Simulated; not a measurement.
The system is Ga2Cu.

```
Ga Cu
1.0
     2.83000    0.00000    0.00000
     0.00000    2.83000    0.00000
     0.00000    0.00000    5.83900
Ga Cu
2 1
Direct
  0.50000 0.50000 0.70500
  0.50000 0.50000 0.29500
  0.00000 0.00000 0.00000
```

| Item | Value |
| --- | --- |
| Program | unnamed code |
| Task | relaxation of cell and atoms |
| Functional | PBE |
| Dispersion | D4 |
| Potentials or basis | built-in PAW |
| Cutoff | 420 eV (not typed: the program's choice for these potentials) |
| k mesh | 9 × 9 × 5 |
| Occupations | fermi-dirac, width 0.05 eV |
| Spin | no spin polarisation |

At the start: volume 15.59 Å³/atom.

Task: Where does the relaxation end?

Result: It ends after 6 steps and the volume is 15.01 Å³/atom (-3.7 %); space group P4/mmm (No. 123, to 0.05 Å).

The path:
```
step  energy change (eV)  largest force (eV/Å)  volume (Å³)
   1              0.0000                0.9330        46.76
   2             -0.0698                0.2736        45.23
   3             -0.0778                0.0055        44.89
   4             -0.0779                0.0037        45.02
   5             -0.0779                0.0003        45.04
   6             -0.0771                0.0004        45.04
```

Final structure:
```cif
data_structure
_symmetry_space_group_name_H-M 'P 1'
_symmetry_Int_Tables_number 1
_cell_length_a 2.8079
_cell_length_b 2.8079
_cell_length_c 5.7119
_cell_angle_alpha 90.000
_cell_angle_beta 90.000
_cell_angle_gamma 90.000
_cell_volume 45.04
loop_
_atom_site_label
_atom_site_type_symbol
_atom_site_fract_x
_atom_site_fract_y
_atom_site_fract_z
_atom_site_occupancy
Ga1 Ga 0.50000 0.50000 0.71579 1
Ga2 Ga 0.50000 0.50000 0.28421 1
Cu1 Cu 0.00000 0.00000 0.00000 1
```

Caveat: the plane-wave basis is chosen anew once the cell has moved, so the energies of steps on either side of that aren't comparable; pairwise dispersion overbinds metals, which lowers pressure and volume.

Run time: the PBE+D4 cell relaxation behind this (3 atoms in its input) took 13 s of wall time on 2 threads of Arm Neoverse V1, with a peak memory of 0.37 GiB. Launch command: `dft run input.yaml --threads 2 --pin off --max-ram 5632MiB --backend cpu --events-out ev --progress --plain --runs-dir out`. The host was shared, and the program was a development build.
